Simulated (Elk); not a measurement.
# Bands of SrTe

```
CELL_PARAMETERS angstrom
4.08792 0.00000 0.00000
0.00000 4.08792 0.00000
0.00000 0.00000 4.08792
ATOMIC_POSITIONS crystal
Sr 0.00000 0.00000 0.00000
Te 0.50000 0.50000 0.50000
```

Atom numbers follow the list: Sr1, Te2.

The conventional cell has a = 4.088 Å, b = 4.088 Å, c = 4.088 Å, α = 90.00°, β = 90.00°, γ = 90.00°. Around Sr (atom 1) lie 8 Te at 3.54 Å. Around Te (atom 2) lie 8 Sr at 3.54 Å.

Structure from Materials Project entry mp-10653 (possibly hypothetical), not relaxed further.

No spin–orbit coupling, which matters for the heavy atoms here.

Level of theory: Elk 11.2.3 with local patches, DFT, TB-mBJ exchange potential with LDA correlation, all-electron APW+lo, Dirac cores, scalar-relativistic bands.

Numerical set-up: a Γ-centred 6×6×6 k mesh, Fermi–Dirac smearing of 0.0272 eV, R·Kmax = 8 on the mean sphere radius, lmax = 10, no spin polarisation; local orbitals for empty d or f shells were added to the species files; no run of a second program bears this one out, and levels, gaps and moments can depend on Elk's basis and start.

Points in fractions of the reciprocal vectors of this cell: Γ (0, 0, 0), X (0, 0.5, 0), M (0.5, 0.5, 0), R (0.5, 0.5, 0.5). The path joins them by straight lines in the order Γ–X–M–Γ–R–X–R–M; legs that retrace an earlier one aren't tabulated. Energies are in eV from the top of the valence band.

Question: Metal or insulator at this level of theory?

Answer: An insulator or semiconductor: gap 1.25 eV, direct at M (0.5, 0.5, 0).

Question: Tabulate bands 11 to 16, counted from the lowest band of the run, along the path.

Answer: 
```tsv
k (1/Å)	point	band 11	band 12	band 13	band 14	band 15	band 16
0.00	Γ	-0.68	-0.68	-0.68	1.58	1.58	2.78
0.26		-1.89	-0.72	-0.72	1.76	2.34	3.83
0.51		-3.35	-0.82	-0.82	2.23	3.67	4.99
0.77	X	-3.94	-0.87	-0.87	2.58	4.96	5.09
0.96		-3.81	-1.25	-0.78	2.60	4.45	4.62
1.15		-3.46	-2.00	-0.51	2.30	3.82	3.94
1.34		-3.04	-2.60	-0.17	1.61	3.40	3.47
1.54	M	-2.83	-2.83	0.00	1.25	3.26	3.31
1.81		-2.92	-2.64	-0.29	1.88	3.48	3.48
2.08		-2.62	-2.11	-0.64	2.53	3.50	3.93
2.35		-1.58	-1.28	-0.71	1.95	2.49	3.60
2.62	Γ	-0.68	-0.68	-0.68	1.58	1.58	2.78
2.89		-1.38	-1.11	-1.11	2.23	2.23	3.64
3.16		-2.08	-1.83	-1.83	3.08	3.08	4.40
3.42		-2.47	-2.47	-2.28	3.15	3.30	3.30
3.69		-2.93	-2.93	-2.73	3.12	3.67	3.67
3.95	R	-3.11	-3.11	-3.11	4.00	4.00	4.00
4.17		-3.07	-2.96	-2.79	3.27	3.73	3.79
4.39		-3.10	-2.53	-2.04	2.64	3.25	3.50
4.61		-3.40	-1.89	-1.31	2.87	3.02	3.62
4.82		-3.78	-1.20	-0.95	2.65	4.24	4.32
5.04	X	-3.94	-0.87	-0.87	2.58	4.96	5.09
6.13	R	-3.11	-3.11	-3.11	4.00	4.00	4.00
6.38		-3.04	-3.04	-2.54	2.94	3.74	3.74
6.64		-2.90	-2.90	-1.13	1.71	3.42	3.42
6.90	M	-2.83	-2.83	0.00	1.25	3.26	3.31
```

Question: What is the character of the state at the top of the valence band on the path?

Answer: Te p 63 % inside the spheres, with 36 % between them (or in higher l).

Question: What is the character of the state at the bottom of the conduction band on the path?

Answer: Sr d 16 %, Sr s 8 %, Te d 5 % inside the spheres, with 71 % between them (or in higher l).

Cost: a run of the Elk calculation behind this (2 atoms in its input) needed 52 s of wall time on one thread of Arm Neoverse V1. Command: `OMP_NUM_THREADS=1 elk`. The host was shared with other jobs, which can slow a run.
